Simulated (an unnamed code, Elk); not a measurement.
**Te$_{2}$Rh: Fourier components of the all-electron density**

```
Te Rh
1.0
     3.92000    0.00000    0.00000
    -1.96000    3.39482    0.00000
     0.00000    0.00000    5.41000
Te Rh
2 1
Direct
  0.33333 0.66667 0.25000
  0.66667 0.33333 0.75000
  0.00000 0.00000 0.00000
```

Atoms are numbered in the order listed.

The conventional cell has a = 3.920 Å, b = 3.920 Å, c = 5.410 Å, α = 90.00°, β = 90.00°, γ = 120.00°. Te (atom 1) is surrounded by 3 Rh at 2.64 Å. Around Rh (atom 3) lie 6 Te at 2.64 Å.

The cell is COD entry 9009118, as deposited and not checked against the literature; nothing was relaxed. Its inner coordinates are ideal values, not refined ones.

Spin polarisation is left out, and whether a magnetic state lies lower isn't shown here.

No spin–orbit coupling, which matters for the heavy atoms here.

The calculation used DFT, PBE, all-electron APW+lo, Dirac cores, scalar-relativistic bands (Elk 11.2.3 with local patches).

Sampling and basis: a Γ-centred 10×10×6 k mesh, Fermi–Dirac smearing of 0.0816 eV, R·Kmax = 8 on the mean sphere radius, lmax = 10, no spin polarisation; the unnamed code's LAPW agrees with Elk's plain run of this crystal in finding no gap (where the two part, Elk's levels and gaps are left out).

|F| is in electrons for the cell listed above (3 atoms), for atoms at rest (no thermal factor, no anomalous dispersion); h k l refer to that cell's reciprocal vectors, one member of each set of equal d and |F|.

```csv
h k l,count,d (Å),sin θ/λ (1/Å),F modulus (e)
0 0 1,2,5.4100,0.092,42.37
1 -1 0,6,3.3948,0.147,?
1 0 1,6,2.8756,0.174,37.47
0 1 1,6,2.8756,0.174,112.54
0 0 2,2,2.7050,0.185,48.31
1 0 -2,6,2.1155,0.236,73.20
0 1 -2,6,2.1155,0.236,73.29
2 -1 0,6,1.9600,0.255,109.60
2 -1 -1,12,1.8428,0.271,31.86
0 0 3,2,1.8033,0.277,31.62
2 0 0,6,1.6974,0.295,5.61
2 -2 -1,6,1.6196,0.309,91.87
2 0 -1,6,1.6196,0.309,31.53
0 1 -3,6,1.5926,0.314,91.25
1 0 -3,6,1.5926,0.314,31.38
1 1 2,12,1.5872,0.315,40.81
2 0 -2,6,1.4378,0.348,62.36
0 2 -2,6,1.4378,0.348,62.25
0 0 4,2,1.3525,0.370,93.16
2 -1 3,12,1.3271,0.377,?
1 2 0,12,1.2831,0.390,?
1 -1 4,6,1.2565,0.398,5.01
1 0 4,6,1.2565,0.398,4.97
2 1 1,12,1.2485,0.400,27.94
1 2 1,12,1.2485,0.400,80.85
2 -2 3,6,1.2360,0.405,80.32
2 -2 -3,6,1.2360,0.405,27.81
3 -2 -2,12,1.1593,0.431,55.49
3 -1 -2,12,1.1593,0.431,55.40
0 3 0,6,1.1316,0.442,84.41
```

(1) Fill in the row 1 -1 0.

(2) Fill in the row 2 -1 3.

(3) Fill in the row 1 2 0.

(4) What is F(000)?

Results:

(1) |F| = 5.84 e.

(2) |F| = 27.32 e.

(3) |F| = 5.02 e.

(4) The number of electrons in the cell, 149.

Wall times with 3 atoms in the input: unnamed code, 77 s, on one thread (processor not recorded). Time covers all that its run computed. The unnamed code was a development build.
